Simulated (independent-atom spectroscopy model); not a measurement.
Simulated microprobe data: single-scattering Monte Carlo (8000 tracks, Dirac elastic cross sections, Joy-Luo stopping), k-ratios against notional pure-element standards, absorption on the way out, no fluorescence or Coster-Kronig feeding. H to Be give no line.

Task: At 20 keV and take-off angle 40° a compound of density 6.107 g/cm³ gives the k-ratios Pb Mα 0.392, I Lα 0.487. It holds only these elements. What is its simplest formula?

Result: The composition follows by iterating the matrix correction: PbI₂, with mass fractions Pb 44.9 %, I 55.1 %. The matrix corrections, mass fraction over k-ratio, are Pb 1.15, I 1.13; the escaping fractions of the generated X-rays are Pb 0.63, I 0.74.

Run: 0.72 s of CPU time on 1 thread of Intel(R) Xeon(R) Processor @ 2.60GHz (shared host), peak memory 0.87 GiB. The time includes the standards where they had not yet been cached.
